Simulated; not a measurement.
## Zn: the effect of functional

Zn:

```
Zn
1.0
    -1.54783    1.54783    1.54783
     1.54783   -1.54783    1.54783
     1.54783    1.54783   -1.54783
Zn
1
Cartesian
  0.0000 0.0000 0.0000
```

This isn't the form of Zn at room conditions, which is hcp.

The cell isn't the ideal one: volume scaled by 0.96.

Alike in all runs:

```yaml
Program: an electronic-structure code
Task: single point
Potentials_or_basis: all-electron LAPW, scalar-relativistic
Basis_error_allowed: 0.001 eV/atom
k_mesh: 12 × 12 × 12
Occupations: fermi-dirac, width 0.05 eV
Spin: no spin polarisation
```

| functional | cutoff | pressure (GPa) |
| --- | --- | --- |
| LDA | 262 eV (chosen from the basis error) | ? |
| PBEsol | 261 eV (chosen from the basis error) | -2.8 |
| r2SCAN | 261 eV (chosen from the basis error) | -2.5 |

What does the run with functional LDA give?

Pressure -6.2 GPa.

Wall-clock times: LDA single point, 4.8 s; PBEsol single point, 4.9 s; r2SCAN single point, 5.1 s. They ran on one thread of Arm Neoverse V1. The times give a sense of scale, and aren't a controlled comparison. The hosts were shared, so the times are rough. The program was a development build.
